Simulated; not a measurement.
## ScAl$_{3}$: what changed settings do

All trials start from this input:

```yaml
crystal:
  lattice:
    - [-2.012795, 2.012795, 4.423196]
    - [2.012795, -2.012795, 4.423196]
    - [2.012795, 2.012795, -4.423196]
  atoms:
    - { symbol: Sc, position: [0.0, 0.0, 0.0] }
    - { symbol: Al, position: [0.75, 0.25, 0.5] }
    - { symbol: Al, position: [0.25, 0.75, 0.5] }
    - { symbol: Al, position: [0.5, 0.5, 0.0] }
basis:
  ecutwfc: 420
kpoints:
  mp_grid: { grid: [6, 6, 6] }
hamiltonian:
  xc: pbe
scf:
  occupations: { method: gaussian, width: 0.1 }
output:
  forces: true
  stress: true
  eigenvalues: true
```

Command:

```bash
dft run input.yaml --threads 1 --pin off --max-ram 1331MiB --backend cpu --events-out ev --progress --plain --runs-dir out
```

The run converges in 6 SCF iterations on 30 irreducible k-points: pressure -0.43 GPa, no gap.

Settings here are deliberately varied, not converged. Each trial's input is given as a difference from the reference's; energies are extrapolated to zero smearing where there is one, and pressure is positive in compression. Charged cells sit in a uniform background, and their pressures hang on that convention.

**Question.** Trial 1:

```diff
+total_charge: -0.1
 basis:
-  ecutwfc: 420
+  ecutwfc: "9 Ha"
+  xc_grid: 2
 hamiltonian:
-  xc: pbe
+  xc: blyp
 scf:
-  occupations: { method: gaussian, width: 0.1 }
+  occupations: { method: methfessel_paxton, width: 0.0068 }
+  mixing: { algorithm: msr1, preconditioner: kerker }
+  max_iter: 76
```

What does the program give?

**Answer.** The run converges in 7 SCF iterations on 30 irreducible k-points: pressure 2.25 GPa (with the neutralising background of the charged cell) (unreliable at so low a cutoff), no gap. It warns that the cutoff lies under the recommended one, 420 eV for these potentials.

**Question.** Trial 2:

```diff
 basis:
-  ecutwfc: 420
+  ecutwfc: "0.4 keV"
 scf:
+  mixing: { algorithm: broyden, ndim: 12, preconditioner: kerker }
+  initial_density: { chi_scale: 0, normalization: atom }
+  max_iter: 97
```

What does the program give?

**Answer.** The program refuses the input:

```text
Error: YAML parse error: error: line 12 column 12: unknown unit factor `keV`
```

Next try, with these keys changed back:

```diff
 basis:
-  ecutwfc: "0.4 keV"
+  ecutwfc: 420
```

The run converges in 7 SCF iterations on 30 irreducible k-points: the reference's energy to 0.01 meV per atom, pressure -0.43 GPa, no gap.

**Question.** Trial 3 (volume scaled):

```diff
 crystal:
   lattice:
-    - [-2.012795, 2.012795, 4.423196]
-    - [2.012795, -2.012795, 4.423196]
-    - [2.012795, 2.012795, -4.423196]
+    - [-1.8319909625, 1.8319909625, 4.0258720323]
+    - [1.8319909625, -1.8319909625, 4.0258720323]
+    - [1.8319909625, 1.8319909625, -4.0258720323]
-basis:
-  ecutwfc: 420
+basis: {}
 hamiltonian:
+  dispersion: d3bjatm
```

How does this run end?

**Answer.** The run converges in 6 SCF iterations on 30 irreducible k-points: pressure 34.82 GPa, no gap.

**Question.** Trial 4:

```diff
 basis:
-  ecutwfc: 420
+  ecutwfc: 310
+magnetization:
+  spin_polarized: true
+  initial_magnetization: 2.0
+  spin_locking: { lock_magnetization: hard }
```

How does this run end?

**Answer.** The run converges in 9 SCF iterations on 30 irreducible k-points: energy 206 meV per atom above the reference, pressure 0.94 GPa, no gap, cell moment 2.00 μB. It warns that the cutoff lies under the recommended one, 420 eV for these potentials; that the SCF threshold is loose for the stress.

**Question.** Trial 5 (origin moved):

```diff
 crystal:
   atoms:
-    - { symbol: Sc, position: [0.0, 0.0, 0.0] }
-    - { symbol: Al, position: [0.75, 0.25, 0.5] }
-    - { symbol: Al, position: [0.25, 0.75, 0.5] }
-    - { symbol: Al, position: [0.5, 0.5, 0.0] }
+    - { symbol: Sc, position: [0.78, 0.569, 0.564], spin: 2.0 }
+    - { symbol: Al, position: [1.53, 0.819, 1.064] }
+    - { symbol: Al, position: [1.03, 1.319, 1.064] }
+    - { symbol: Al, position: [1.28, 1.069, 0.564] }
 basis:
-  ecutwfc: 420
+  ecutwfc: "24 Ry"
 kpoints:
-  mp_grid: { grid: [6, 6, 6] }
+  mp_grid: { grid: [2, 2, 2], shift: [0, 0, 0.5] }
 scf:
+  lower_state_search: "off"
 output:
+  populations: true
+magnetization:
+  spin_polarized: true
```

What does the program give?

**Answer.** The run converges in 14 SCF iterations on 3 irreducible k-points: energy 80.7 meV per atom below the reference, pressure -0.10 GPa, no gap, cell moment 0.50 μB. It warns that the cutoff lies under the recommended one, 420 eV for these potentials; that the mesh lowers the symmetry.

**Question.** Trial 6:

```diff
 crystal:
   lattice:
-    - [-2.012795, 2.012795, 4.423196]
-    - [2.012795, -2.012795, 4.423196]
-    - [2.012795, 2.012795, -4.423196]
+    - [-2.1410674938, 2.1602324213, 4.5352113512]
+    - [2.0053721312, -1.8113921385, 4.3147212521]
+    - [2.2398894962, 1.9102141408, -4.37647003]
 basis:
-  ecutwfc: 420
+  ecutwfc: 0
 scf:
-  occupations: { method: gaussian, width: 0.1 }
+  occupations: { method: cold, width: "0.01 Ry" }
+  mixing: { algorithm: broyden, beta: 0.91, preconditioner: kerker }
+  max_iter: 58
```

How does this run end?

**Answer.** The program refuses the input:

```text
Error: invalid value for `basis.ecutwfc`: must be finite and > 0; got 0 eV
```